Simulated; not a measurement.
TaRu:

```
CELL_PARAMETERS angstrom
3.05300 0.00000 0.00000
0.00000 3.05300 0.00000
0.00000 0.00000 3.38900
ATOMIC_POSITIONS crystal
Ta 0.49966 0.50478 0.51004
Ru 0.99683 0.00089 0.99682
```

The cell isn't the ideal one: atoms moved at random, drawn with an rms of 0.02 Å.

- Program: an electronic-structure code
- Task: relaxation of the atoms
- Functional: LDA
- Dispersion: D4
- Potentials or basis: NC or PseudoDojo by element
- Cutoff: 1197 eV
- Density cutoff: 4789 eV
- k mesh: 7 × 7 × 6
- Occupations: methfessel-paxton, width 0.025 eV
- Spin: collinear spin, random start
- Starting moments: [0.0, 1.15] μB

At the start: volume 15.79 Å³/atom.

Question: Where does the relaxation end?

Answer: Over 5 steps the energy falls by 3.2 meV/atom; space group P4/mmm (No. 123, to 0.05 Å); moment 0.00 μB per cell.

Step by step:
| step | energy change (eV) | largest force (eV/Å) |
| --- | --- | --- |
| 1 | 0.0000 | 0.1996 |
| 2 | -0.0056 | 0.0954 |
| 3 | -0.0061 | 0.0535 |
| 4 | -0.0063 | 0.0003 |
| 5 | -0.0063 | 0.0002 |

Final structure:
```cif
data_structure
_symmetry_space_group_name_H-M 'P 1'
_symmetry_Int_Tables_number 1
_cell_length_a 3.0530
_cell_length_b 3.0530
_cell_length_c 3.3890
_cell_angle_alpha 90.000
_cell_angle_beta 90.000
_cell_angle_gamma 90.000
_cell_volume 31.59
loop_
_atom_site_label
_atom_site_type_symbol
_atom_site_fract_x
_atom_site_fract_y
_atom_site_fract_z
_atom_site_occupancy
Ta1 Ta 0.49824 0.50284 0.50344 1
Ru1 Ru 0.99824 0.00284 0.00343 1
```

Caveat: the dispersion damping was fitted for another functional or another form of the correction; the starting moments weren't kept; the thresholds are loose for stress.

The LDA+D4 relaxation behind this (2 atoms in its input) took 4.5 min of wall time on 2 threads of Arm Neoverse V1. The host was shared with other jobs. The program was a development build.
